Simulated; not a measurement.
YSb: strain energy, fitted

YSb, Fm-3m, a = 6.117 Å. The structure is a COD entry; whether it is the stable form wasn't checked. The program: PBEsol, PAW, 420 eV, Γ-centred 12×12×10 mesh on 4 atoms, Gaussian smearing 0.10 eV; no spin polarisation. Series: biaxial strain in the a-b plane, c and atoms relaxed; x is the strain in per cent. The axes a, b, c are those of the computed cell (4.325, 4.325, 6.117 Å), along [1 1 0], [-1 1 0], [0 0 1] of the cell named above. y is the free energy over the unstrained cell, V0 = 28.611 Å³/atom.

```
x (%) y (meV/atom)
 -6.0             ?
 -4.0         57.90
 -2.0         13.42
  0.0          0.00
  2.0         11.75
  4.0         43.57
  6.0         91.24
```

Q: Fit y = c2 x² + c3 x³ to the other rows, turn c2 into a modulus, and predict the missing energy.

A: Least squares on the rows shown. y = 3.1790 x² − 0.10810 x³. In eV per unit strain² c2 is 31.79; M is the biaxial modulus (E = M V0 ε²): 31.79 × 160.2 / (28.611) = 178 GPa. At x = -6.0 the fit asked for gives 137.79 meV/atom. The run gave 140.53 meV/atom, so the fit is 2.74 meV/atom too low, 1.9 % of the span of the series, against an rms of 0.21 meV/atom on the fitted rows. The row lies outside the fitted range. With a term in x⁴ added, a fit to the same known rows predicts 139.57 meV/atom, so most of the miss is curvature that the known rows already hold.

Wall times with 4 atoms in the input, where recorded: PBEsol single point, 15 s on one thread of Intel Xeon 6975P-C (Granite Rapids); PBEsol cell relaxation (6 runs), 2.8 to 3.3 min each on one thread of Arm Neoverse V2. This isn't a like-for-like benchmark. The hosts were shared with other jobs. The program was a development build.
